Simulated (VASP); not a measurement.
# MgAlB4 (P6/mmm) in VASP: further runs, part 2 of 2

VASP 6.6.1.

## (4) Single point, PBE

This run uses another cell than the first one, of 8.89 Å³/atom, 0.988 times its volume.

INCAR

```
SYSTEM = MgAlB4
PREC = Accurate ; ENCUT = 520
EDIFF = 1E-7 ; ISMEAR = 0
SIGMA = 0.1 ; LREAL = .FALSE.
LASPH = .TRUE. ; NELM = 100
ALGO = Normal ; ISIF = 2
LWAVE = .FALSE. ; LCHARG = .TRUE.
GGA = PE ; LELF = .TRUE.
LVHAR = .TRUE. ; NBANDS = 18
```

KPOINTS

```
Automatic mesh
0
G
  6 6 4
  0 0 0
```

POSCAR

```
MgAlB4
1.0
    3.0273220500      0.0000000000      0.0000000000
   -1.5136610300      2.6217379600      0.0000000000
    0.0000000000      0.0000000000      6.7219419500
Mg Al B
1 1 4
Direct
    0.0000000000      0.0000000000      0.5000000000
    0.0000000000      0.0000000000      0.0000000000
    0.6666666900      0.3333333400      0.2336920100
    0.3333333400      0.6666666900      0.7663080100
    0.3333333400      0.6666666900      0.2336920100
    0.6666666900      0.3333333400      0.7663080100
```

Potentials or basis: VASP PAW PBE potentials, release 64 (Mg, Al, B).

Started as:

```
$ cat potpaw_PBE.64/Mg/POTCAR potpaw_PBE.64/Al/POTCAR potpaw_PBE.64/B/POTCAR > POTCAR
$ mpirun -np 1 vasp_std > vasp.out
```

OUTCAR:

```text
SYSTEM = MgAlB4
   PREC = Accurate
   ENCUT = 520
   EDIFF = 1E-7
   ISMEAR = 0
   LREAL = .FALSE.
   LASPH = .TRUE.
   NELM = 100
   ISIF = 2
   GGA = PE

 ion  position               nearest neighbor table
   1  0.000  0.000  0.500-   5 2.50   3 2.50   5 2.50   3 2.50   3 2.50   4 2.50   6 2.50   4 2.50
                             5 2.50   6 2.50   6 2.50   4 2.50   2 3.36   2 3.36
   2  0.000  0.000  0.000-   4 2.35   6 2.35   4 2.35   6 2.35   6 2.35   5 2.35   3 2.35   5 2.35
                             4 2.35   3 2.35   3 2.35   5 2.35   1 3.36   1 3.36
   3  0.667  0.333  0.234-   5 1.75   5 1.75   5 1.75   2 2.35   2 2.35   2 2.35   1 2.50   1 2.50
                             1 2.50
   4  0.333  0.667  0.766-   6 1.75   6 1.75   6 1.75   2 2.35   2 2.35   2 2.35   1 2.50   1 2.50
                             1 2.50
   5  0.333  0.667  0.234-   3 1.75   3 1.75   3 1.75   2 2.35   2 2.35   2 2.35   1 2.50   1 2.50
                             1 2.50
   6  0.667  0.333  0.766-   4 1.75   4 1.75   4 1.75   2 2.35   2 2.35   2 2.35   1 2.50   1 2.50
                             1 2.50

  LATTYP: Found a hexagonal cell.
 ALAT       =     3.0273220500
 C/A-ratio  =     2.2204251279

  Lattice vectors:

 A1 = (   3.0273220500,   0.0000000000,   0.0000000000)
[... 191 lines left out ...]
  band No.  band energies     occupation
      1      -6.7567      2.00000
      2      -4.7549      2.00000
      3      -1.4885      2.00000
      4       3.8017      2.00000
      5       7.0952      2.00000
      6       7.0952      2.00000
[... 418 lines left out ...]
      5      -0.0042      2.00000
      6       0.7396      2.00000
[... 10 lines left out ...]
     17      17.4844      0.00000
     18      17.8522      0.00000

------------------------ aborting loop because EDIFF is reached ----------------------------------------

  FORCE on cell =-STRESS in cart. coord.  units (eV):
  Direction    XX          YY          ZZ          XY          YZ          ZX
  --------------------------------------------------------------------------------------
  -------------------------------------------------------------------------------------
  Total        0.8349681      0.8349682      0.4243642     -0.0000000     -0.0000000      0.0000000
  in kB       25.0748179     25.0748209     12.7440248     -0.0000000     -0.0000000      0.0000000
  external PRESSURE =      20.9645546 kB  Pullay stress =       0.0000000 kB

 VOLUME and BASIS-vectors are now :
 -----------------------------------------------------------------------------
  energy-cutoff  :      520.00
  volume of cell :       53.35
      direct lattice vectors                 reciprocal lattice vectors
     3.027322050  0.000000000  0.000000000     0.330324948  0.190713187  0.000000000
    -1.513661030  2.621737960  0.000000000     0.000000000  0.381426373  0.000000000
     0.000000000  0.000000000  6.721941950     0.000000000  0.000000000  0.148766533

 POSITION                                       TOTAL-FORCE (eV/Angst)
 -----------------------------------------------------------------------------------
      0.00000      0.00000      3.36097         0.000000      0.000000      0.000000
      0.00000      0.00000      0.00000         0.000000      0.000000      0.000000
      1.51366      0.87391      1.57086        -0.000000      0.000000      0.021414
     -0.00000      1.74783      5.15108         0.000000     -0.000000     -0.021414
     -0.00000      1.74783      1.57086         0.000000     -0.000000      0.021414
      1.51366      0.87391      5.15108        -0.000000      0.000000     -0.021414
 -----------------------------------------------------------------------------------
    total drift:                               -0.000006     -0.000010     -0.000040

  FREE ENERGIE OF THE ION-ELECTRON SYSTEM (eV)
  ---------------------------------------------------
  free  energy   TOTEN  =       -32.9607669803 eV

  energy  without entropy=      -32.9592562805  energy(sigma->0) =      -32.96001163
```

OSZICAR:

```text
N       E                     dE             d eps       ncg     rms          rms(c)
DAV:   1     0.242634464046E+02    0.24263E+02   -0.64957E+03   756   0.767E+02
DAV:   2    -0.343156478718E+02   -0.58579E+02   -0.53963E+02  1034   0.154E+02
DAV:   3    -0.363223900225E+02   -0.20067E+01   -0.19839E+01   980   0.251E+01
DAV:   4    -0.363339979858E+02   -0.11608E-01   -0.11603E-01   988   0.217E+00
DAV:   5    -0.363341391804E+02   -0.14119E-03   -0.14119E-03   990   0.243E-01    0.765E+00
DAV:   6    -0.335018612724E+02    0.28323E+01   -0.27080E+00   854   0.830E+00    0.372E+00
DAV:   7    -0.329603403235E+02    0.54152E+00   -0.14598E+00   920   0.614E+00    0.116E+00
DAV:   8    -0.329620215759E+02   -0.16813E-02   -0.94686E-02   920   0.165E+00    0.467E-01
DAV:   9    -0.329608305755E+02    0.11910E-02   -0.20952E-03   928   0.268E-01    0.238E-01
DAV:  10    -0.329607730104E+02    0.57565E-04   -0.22025E-04  1012   0.973E-02    0.547E-02
DAV:  11    -0.329607683463E+02    0.46641E-05   -0.30079E-05   900   0.352E-02    0.612E-03
DAV:  12    -0.329607668817E+02    0.14646E-05   -0.35418E-06   866   0.106E-02    0.321E-03
DAV:  13    -0.329607669803E+02   -0.98542E-07   -0.14427E-07   894   0.230E-03
   1 F= -.32960767E+02 E0= -.32960012E+02  d E =-.151070E-02
```

stdout:

```text
POSCAR found type information on POSCAR MgAlB
 POSCAR found :  3 types and       6 ions
 scaLAPACK will be used
 LDA part: xc-table for (Slater+PW92), standard interpolation
 POSCAR, INCAR and KPOINTS ok, starting setup
 FFT: planning ... GRIDC
 FFT: planning ... GRID_SOFT
 FFT: planning ... GRID
 WAVECAR not read
 entering main loop
```

It took 20 s on 1 thread of Intel Xeon Platinum 8488C (Sapphire Rapids), shared host; peak memory 0.18 GiB.

Results:

* Free energy: -32.9608 eV
* Pressure: 2.1 GPa
* Largest force: 0.021 eV/Å
* Band gap on the k mesh: none (metal or under the smearing width)

Forces on the atoms (eV/Å):
```
Mg   0.000  0.000  0.000
Al   0.000  0.000  0.000
B    0.000  0.000  0.021
B    0.000  0.000 -0.021
B    0.000  0.000  0.021
B    0.000  0.000 -0.021
```

Stress tensor (GPa, compression positive):
```
2.51 0.00 0.00
0.00 2.51 0.00
0.00 0.00 1.27
```

Caveat: the k mesh is coarse (spacing up to 0.40 Å⁻¹), so the values aren't converged.

## (5) Summary

| task | cell | k mesh | cutoff (eV) | mesh quality | gap on the mesh (eV) | pressure (GPa) | largest force (eV/Å) |
| --- | --- | --- | --- | --- | --- | --- | --- |
| single point | P6/mmm, 9.0 Å³/atom | 15 × 15 × 6 | 520 | not flagged | none | -0.1 | 0.01 |
| relaxation of cell and atoms | relaxed | 15 × 15 × 6 | 600 | not flagged | none | 0.0 | 0.01 |
| single point | P6/mmm, 8.89 Å³/atom | 6 × 6 × 4 | 520 | coarse | none | 2.1 | 0.02 |

Alike in all rows: level PBE; potentials or basis VASP PAW PBE potentials, release 64 (Mg, Al, B); no spin polarisation; smearing gaussian 0.1 eV.

Caveats: some runs use coarse meshes.

Total energies depend on the potentials used, so only differences within one code and one set of settings carry meaning.
